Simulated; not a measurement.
**Relaxing Ag16I17**

The calculation used an electronic-structure code, DFT PBE, scalar-relativistic, plane waves, PAW. (420 eV cutoff, 2×2×2 k-mesh, shifted by half a step, Gaussian smearing of 0.01 eV, no spin polarisation)

What was changed: I interstitial, charge -1, atoms relaxed at the host's cell.

In a supercell of 33 atoms the defect feels its periodic images.

Spin polarisation was left out.

Input:

```yaml
crystal:
  lattice:
    - [9.3697771735, 0.0, -6.6338640007]
    - [0.0, 9.3697771735, 6.6338640007]
    - [0.0, -9.3697771735, 6.6338640007]
  atoms:
    - { symbol: Ag, position: [0.4881656838, 0.2500949345, 0.0009437364] }
    - { symbol: Ag, position: [0.7508488019, 0.2499050655, 0.7380707494] }
    - { symbol: Ag, position: [0.0, 0.2500128183, 0.4968716036] }
    - { symbol: Ag, position: [0.2468587853, 0.2499871817, 0.2499871817] }
    - { symbol: Ag, position: [0.2491511981, 0.4990562636, -0.0127780525] }
    - { symbol: Ag, position: [0.5118343162, 0.5127780525, 0.7619292506] }
    - { symbol: Ag, position: [0.7374836102, 0.4996085269, 0.4996085269] }
    - { symbol: Ag, position: [0.0, 0.4968716036, 0.2500128183] }
    - { symbol: Ag, position: [0.0, 0.7378750833, 0.0003914731] }
    - { symbol: Ag, position: [0.2625163898, 0.7621249167, 0.7621249167] }
    - { symbol: Ag, position: [0.5118343162, 0.7619292506, 0.5127780525] }
    - { symbol: Ag, position: [0.7508488019, 0.7380707494, 0.2499050655] }
    - { symbol: Ag, position: [0.7531412147, 0.0031283964, 0.0031283964] }
    - { symbol: Ag, position: [0.0, 0.0003914731, 0.7378750833] }
    - { symbol: Ag, position: [0.2491511981, -0.0127780525, 0.4990562636] }
    - { symbol: Ag, position: [0.4881656838, 0.0009437364, 0.2500949345] }
    - { symbol: I, position: [0.5, 0.5, 0.0] }
    - { symbol: I, position: [0.7497658296, 0.4997658296, 0.75] }
    - { symbol: I, position: [0.0, 0.5269546847, 0.5269546847] }
    - { symbol: I, position: [0.2769025264, 0.5269025264, 0.25] }
    - { symbol: I, position: [0.2502341704, 0.75, 0.0002341704] }
    - { symbol: I, position: [0.5080547513, 0.7582064635, 0.7582064635] }
    - { symbol: I, position: [0.7497658296, 0.75, 0.4997658296] }
    - { symbol: I, position: [0.0, 0.7417935365, 0.2498482879] }
    - { symbol: I, position: [0.0, -0.0269546847, -0.0269546847] }
    - { symbol: I, position: [0.2502341704, 0.0002341704, 0.75] }
    - { symbol: I, position: [0.5, 0.0, 0.5] }
    - { symbol: I, position: [0.7230974736, -0.0269025264, 0.25] }
    - { symbol: I, position: [0.7230974736, 0.25, -0.0269025264] }
    - { symbol: I, position: [0.0, 0.2498482879, 0.7417935365] }
    - { symbol: I, position: [0.2769025264, 0.25, 0.5269025264] }
    - { symbol: I, position: [0.4919452487, 0.2501517121, 0.2501517121] }
    - { symbol: I, position: [0.0, 0.25, 0.25] }
  host:
    lattice:
      - [-2.3424442934, 2.3424442934, 3.3169320004]
      - [2.3424442934, -2.3424442934, 3.3169320004]
      - [2.3424442934, 2.3424442934, -3.3169320004]
    atoms:
      - { symbol: Ag, position: [0.25, 0.75, 0.5] }
      - { symbol: I, position: [0.0, 0.0, 0.0] }
total_charge: -1
basis:
  ecutwfc: 420
  xc_grid: 2
kpoints:
  mp_grid: { grid: [2, 2, 2], shift: [0.5, 0.5, 0.5] }
hamiltonian:
  xc: pbe
scf:
  occupations: { method: gaussian, width: 0.01 }
output:
  forces: true
  stress: false
  eigenvalues: true
  charged_corrections:
    defect_position: [0.0, 0.25, 0.25]
    epsilon: [[7.4952, 0.0, 0.0], [0.0, 7.4952, 0.0], [0.0, 0.0, 7.4888]]
relax:
  adjacent_minimum: "off"
  f_tol: 0.025
  max_steps: 45
```

F is the free energy.

Steps:

```json
{"step": "1", "F − F(1) (eV)": "0.0000", "largest force component (eV/Å)": "0.189"}
{"step": "2", "F − F(1) (eV)": "-0.0148", "largest force component (eV/Å)": "0.112"}
{"step": "3", "F − F(1) (eV)": "-0.0278", "largest force component (eV/Å)": "0.003"}
{"step": "4", "F − F(1) (eV)": "-0.0278", "largest force component (eV/Å)": "0.003"}
```

Relaxed structure:

```xyz
33
Lattice="9.3698 0.0000 -6.6339 0.0000 9.3698 6.6339 0.0000 -9.3698 6.6339" Properties=species:S:1:pos:R:3 pbc="T T T"
Ag    4.5656    2.3333   -1.5677
Ag    7.0365   -4.5656    1.5677
Ag    0.0000   -2.3041    4.9449
Ag    2.3041    0.0000    1.6889
Ag    2.3333    4.8042    1.5677
Ag    4.8042   -2.3333    5.0662
Ag    6.9018    0.0000    1.7362
Ag    0.0000    2.3041    4.9449
Ag    0.0000    6.9018    4.8977
Ag    2.4680    0.0000    8.3701
Ag    4.8042    2.3333    5.0662
Ag    7.0365    4.5656    1.5677
Ag    7.0657    0.0000   -4.9449
Ag    0.0000   -6.9018    4.8977
Ag    2.3333   -4.8042    1.5677
Ag    4.5656   -2.3333   -1.5677
I     4.6849    4.6849    0.0000
I     7.0276   -2.3422    3.3169
I     0.0000    0.0000    7.0400
I     2.6330    2.6330    3.3169
I     2.3422    7.0276    3.3169
I     4.7668    0.0000    6.6930
I     7.0276    2.3422    3.3169
I     0.0000    4.6029    6.5747
I     0.0000    0.0000   -0.4061
I     2.3422   -7.0276    3.3169
I     4.6849   -4.6849    0.0000
I     6.7368   -2.6330   -3.3169
I     6.7368    2.6330   -3.3169
I     0.0000   -4.6029    6.5747
I     2.6330   -2.6330    3.3169
I     4.6029    0.0000    0.0591
I     0.0000    0.0000    3.3169
```

The run converged. The run took of the order of 6 core-minutes.